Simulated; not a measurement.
# Hg$_{2}$TeS: what symmetry allows forces and stress to be

```
Hg Te S
1.0
     2.15359    1.24337    7.25445
    -2.15359    1.24337    7.25445
     0.00000   -2.48675    7.25445
Hg Te S
2 1 1
Direct
  0.99841 0.99841 0.99841
  0.50025 0.50025 0.50025
  0.62058 0.62058 0.62058
  0.13077 0.13077 0.13077
```

Level of theory: DFT PBE, scalar-relativistic, plane waves, PAW.

Cutoff 420 eV; k points 12×12×12 on the computed 4-atom cell (Γ-centred); Gaussian smearing, width 0.10 eV; no spin polarisation.

This distorted cell has space group R3m, with 6 operations.

Without a calculation: in which directions can each atom feel a force?

A force must be left unchanged by every operation that keeps its atom in place, so it lies in the space that those operations leave fixed. Atoms that the group maps onto each other feel forces of one size.
```
atom site symmetry operations at the site equivalent to atom allowed force (Cartesian)
 Hg1             3m                       6                   1   along (0.00, 0.00, 1.00)
 Hg2             3m                       6                   2   along (0.00, 0.00, 1.00)
 Te3             3m                       6                   3   along (0.00, 0.00, 1.00)
  S4             3m                       6                   4   along (0.00, 0.00, 1.00)
```

That leaves 4 independent force components of 12, tied by 1 condition that the forces sum to zero, so 3 remain. A relaxation in this cell that keeps the symmetry moves the atoms in these directions alone.

And the stress tensor?

It must be invariant under the point group, which leaves 2 independent components: yz, xz, xy vanish; xx = yy.

Do the computed values obey this?

Yes. Forces (eV/Å):
```
Hg1  0.000  0.000  1.371
Hg2  0.000  0.000 -1.438
Te3  0.000  0.000  0.898
S4   0.000  0.000 -0.830
```

Stress (GPa, compression positive, xx yy zz yz xz xy): 6.50 6.50 5.08 0.00 0.00 0.00. The program imposes the same operations on density, forces and stress, so this confirms the analysis and is no independent test of the calculation.

Spin–orbit coupling is left out, which can shift energies with elements as heavy as these.

Cost: the PBE single point behind this (4 atoms in its input) took 2.5 min of wall time on one thread (processor not recorded). The program was a development build.
